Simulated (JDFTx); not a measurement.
Crystal: SnAs.

```xyz
2
Lattice="0.0000 2.8405 2.8405 2.8405 0.0000 2.8405 2.8405 2.8405 0.0000" Properties=species:S:1:pos:R:3 pbc="T T T"
Sn    0.0000    0.0000    0.0000
As    2.8405    2.8405    2.8405
```

| Quantity | Value |
| --- | --- |
| Program | JDFTx 1.7.0 (patched build) |
| Task | relaxation of cell and atoms |
| Functional | PBE |
| Dispersion | D3 |
| Potentials or basis | PseudoDojo-SR-PBE-0.5-standard |
| Cutoff | 1143 eV |
| Density cutoff | 9143 eV |
| k mesh | 8 × 8 × 8 |
| Occupations | fermi-dirac, width 0.05 eV |
| Spin | no spin polarisation |

At the start: pressure 3.4 GPa; volume 22.92 Å³/atom.

Problem. How do energy, volume and symmetry change on relaxing?

Solution. Over 6 steps the energy falls by 10.9 meV/atom and the volume is 23.99 Å³/atom (+4.7 %); space group Fm-3m (No. 225, to 0.05 Å).

Step by step:
```tsv
step	energy change (eV)	largest force (eV/Å)	pressure (GPa)	volume (Å³)
1	0.0000	0.0000	3.37	45.84
2	-0.0062	0.0000	2.82	46.16
3	-0.0218	0.0000	0.15	47.87
4	-0.0218	0.0000	0.01	47.97
5	-0.0218	0.0000	0.00	47.98
6	-0.0218	0.0000	0.00	47.98
```

Final structure:
```
CELL_PARAMETERS angstrom
0.00000 2.88407 2.88407
2.88407 0.00000 2.88407
2.88407 2.88407 0.00000
ATOMIC_POSITIONS crystal
Sn 0.00000 0.00000 0.00000
As 0.50000 0.50000 0.50000
```

Caveat: pairwise dispersion overbinds metals, which lowers pressure and volume.

Run time: the PBE+D3 cell relaxation behind this (2 atoms in its input) took 6.1 min on one thread of Intel Xeon Platinum 8375C (Ice Lake). Launch command: `jdftx -c 1 -i SnAs.in -o SnAs.out`. The host was shared, so the time is rough.
